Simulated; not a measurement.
## Si on a Ti site in TiO2, calculated

All numbers are calculated (PBE, no spin polarisation, no spin-orbit coupling; PAW set soft_2, 420 eV, k-mesh 2×2×2 shifted by half a step), not measured.

The relaxed host crystal (Kohn–Sham gap 2.12 eV):

```
CELL_PARAMETERS angstrom
-1.89960 1.89960 4.84887
1.89960 -1.89960 4.84887
1.89960 1.89960 -4.84887
ATOMIC_POSITIONS crystal
Ti 0.00000 0.00000 0.00000
Ti 0.75000 0.25000 0.50000
O 0.95648 0.45648 0.50000
O 0.20648 0.20648 0.00000
O 0.54352 0.04352 0.50000
O 0.79352 0.79352 0.00000
```

Supercell of 30 atoms, rows of the matrix [[-1,0,-2],[0,-2,-1],[-1,1,1]] times the cell vectors; Si on a Ti site at (0.000, 0.000, 0.000) in fractions of the cell above. Atoms are relaxed at the host's cell.

Distances from the Si atom (Å), by shell of the perfect crystal:

| shell | perfect crystal | relaxed, charge 0 |
| --- | --- | --- |
| 6 O | 1.96 (1.95 to 2.00) | 1.82 (1.81 to 1.83) |

```
charge  gap of the cell on the mesh (eV)           carriers
     0                              2.33  none in the bands
```

On this mesh the host's own supercell has a gap of 2.32 eV.

Formation energy of the neutral defect: 1.84 eV, taking atoms from and to the elements' standard states (no corrections for gases), so it belongs to those chemical potentials alone.

Relaxed cell at charge 0:

```
TiO2 Si_Ti charge 0
1.0
    -1.8996   -5.6988    4.8489
    -5.6988    1.8996   -4.8489
     5.6988   -1.8996   -4.8489
Si Ti O
1 9 20
Direct
  0.4000 0.8000 0.6000
  0.9785 0.9948 0.9855
  0.2093 0.4145 0.7930
  0.8215 0.6070 0.2163
  0.5907 0.1837 0.4052
  0.4963 0.2499 0.7541
  0.1042 0.4464 0.1501
  0.3037 0.8578 0.9536
  0.9000 0.0500 0.3500
  0.6958 0.6459 0.5422
  0.4955 0.0188 0.5338
  0.1036 0.2506 0.9500
  0.3045 0.6383 0.7233
  0.9000 0.8452 0.1452
  0.6964 0.4464 0.3469
  0.4000 0.6137 0.4137
  0.9869 0.7948 0.7888
  0.1997 0.1868 0.5932
  0.8131 0.4020 0.0079
  0.6003 0.9934 0.1871
  0.5005 0.4500 0.9536
  0.1150 0.6767 0.3812
  0.2995 0.0531 0.1494
  0.9000 0.2548 0.5548
  0.6850 0.8662 0.7617
  0.4000 0.9863 0.7863
  0.0064 0.2129 0.2132
  0.2059 0.6112 0.9980
  0.7936 0.8068 0.4066
  0.5941 0.3921 0.6052
```

Caveats: semilocal functionals make gaps too small, which shifts levels too; small supercell, so energies and levels can be off by tenths of an eV; the atoms kept the symmetry of the start, so a distorted state could lie lower.

Silicon draws its six oxygen neighbours inward, from 1.96 to 1.82 Å on average, and the spread of bond lengths narrows. This is the expected response to putting the smaller Si⁴⁺ ion on a Ti⁴⁺ site of anatase, and the final distance is typical of octahedral silicon in dense silicates. The substitution is isovalent, so the neutral cell needs no compensating carriers. Its gap of 2.33 eV is practically that of the host, 2.32 eV, with no sign of a defect level inside it. This fits the usual bonding picture: the filled Si–O bonding states lie within the O 2p valence band, while the empty antibonding states lie above the Ti 3d conduction-band edge. Silicon on this site therefore appears electronically inactive, acting mainly through local strain. The positive formation energy probably contains a cost for that strain and for forcing silicon out of its preferred tetrahedral coordination, but it also reflects the difference in oxygen affinity between the two elements. Whether silicon favours anatase over rutile would require the same substitution in both polymorphs.

Run times: 4 of the runs behind this (inputs of 6 to 30 atoms) took 2.2 to 35 s of wall time each, on 8 threads of Arm Neoverse V2. For example: PBE single point (30 atoms), 2.2 s; PBE cell relaxation (6 atoms), 9.9 s; PBE relaxation (30 atoms), 35 s. Launch command: `dft run input.yaml --threads 8 --pin off --max-ram 16384MiB --backend cpu --events-out ev --progress --plain --runs-dir out`. This isn't a like-for-like benchmark. The machines were shared, and the program was a development build.
